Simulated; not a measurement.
Starting structure of a cell relaxation (symmetry kept):

```xyz
10
Lattice="3.2779 -5.8298 0.0000 3.2779 5.8298 0.0000 0.0000 0.0000 6.5204" Properties=species:S:1:pos:R:3 pbc="T T T"
Sn    5.4457   -1.4603    5.4086
Sn    1.1101    1.4603    5.4086
Sn    5.4457    1.4603    1.1118
Sn    1.1101   -1.4603    1.1118
Sn    4.3880    1.4603    4.3720
Sn    2.1678   -1.4603    4.3720
Sn    4.3880   -1.4603    2.1484
Sn    2.1678    1.4603    2.1484
Pd    3.2779    0.0000    0.0000
Pd    0.0000    0.0000    3.2602
```

Method: DFT PBE+D3(BJ), scalar-relativistic, plane waves, PAW.

Settings: cutoff 420 eV, Γ-centred mesh 6×6×6 on the computed 10-atom cell, Gaussian smearing of 0.10 eV; no spin polarisation.

What does it relax to?

The volume decreases by 1.15 Å³/atom to 23.77 Å³/atom, and the energy falls by 10.6 meV/atom. Final structure:
```yaml
crystal:
  lattice:
    - [3.23337, -5.72475, 0.00000]
    - [3.23337, 5.72475, 0.00000]
    - [0.00000, 0.00000, 6.42111]
  atoms:
    - { symbol: Sn, position: [0.95944, 0.70603, 0.83065] }
    - { symbol: Sn, position: [0.04056, 0.29397, 0.83065] }
    - { symbol: Sn, position: [0.70603, 0.95944, 0.16935] }
    - { symbol: Sn, position: [0.29397, 0.04056, 0.16935] }
    - { symbol: Sn, position: [0.54056, 0.79397, 0.66935] }
    - { symbol: Sn, position: [0.45944, 0.20603, 0.66935] }
    - { symbol: Sn, position: [0.79397, 0.54056, 0.33065] }
    - { symbol: Sn, position: [0.20603, 0.45944, 0.33065] }
    - { symbol: Pd, position: [0.50000, 0.50000, 0.00000] }
    - { symbol: Pd, position: [0.00000, 0.00000, 0.50000] }
```

Cost: 1 run of about 6.4 core-minutes, on Arm Neoverse V1 (shared hosts).